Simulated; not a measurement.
# MoW under changes of volume

One of the cells (15.831 Å³/atom); the others are scaled copies at fixed shape and fractional positions:

```xyz
2
Lattice="1.5793 -2.2343 0.0000 1.5793 2.2343 0.0000 0.0000 0.0000 4.4866" Properties=species:S:1:pos:R:3 pbc="T T T"
W     1.5793    0.0000    2.2433
Mo    0.0000    0.0000    0.0000
```

The cell comes from a database or a generator and needn't be the stable form of this composition.

```yaml
Program: an electronic-structure code
Functional: PBE0
Potentials_or_basis: built-in PAW
Cutoff: "420 eV (not typed: the program's choice for these potentials)"
k_mesh: 6 × 6 × 4
Occupations: fermi-dirac, width 0.05 eV
Spin: no spin polarisation
```

```tsv
volume (Å³/atom)	energy over the lowest point (meV/atom)	pressure (GPa)
14.881	33.47	16.1
15.198	?	?
15.515	0.00	1.4
15.831	3.60	-4.9
16.148	18.95	-10.5
16.465	44.87	-15.6
16.781	80.35	-20.1
```

Q: What does the run at 15.198 Å³/atom give?

A: Energy over the lowest point 9.47 meV/atom; pressure 8.3 GPa.

Worked out: A Birch-Murnaghan fit of order 3 (a polynomial in V^(-2/3)) to the other rows has its minimum at 15.58 Å³/atom with B0 = V·E''(V) = 317 GPa and B' = 4.1 at fixed shape and positions, which overstates the stiffness. It gives 9.49 meV/atom at 15.198 Å³/atom, against the run's 9.47, and -dE/dV = 8.3 GPa, against 8.3.

Energies are extrapolated to zero smearing.

Caveats: all runs use coarse meshes; the PAW data sets come from PBE, with cores solved anew for the run's functional, which leaves a small shift of forces and pressure; the thresholds are loose for stress.

Timing: 7 timed runs behind this (PBE0 single point; inputs of 2 atoms) needed 38 to 70 s of wall time each (median 43 s), on 2 threads of Intel Xeon at 2.7 GHz. Launch command: `dft run input.yaml --threads 2 --pin off --max-ram 5632MiB --backend cpu --events-out ev --progress --plain --runs-dir out`. The hosts were shared, so the times are rough. The program was a development build.
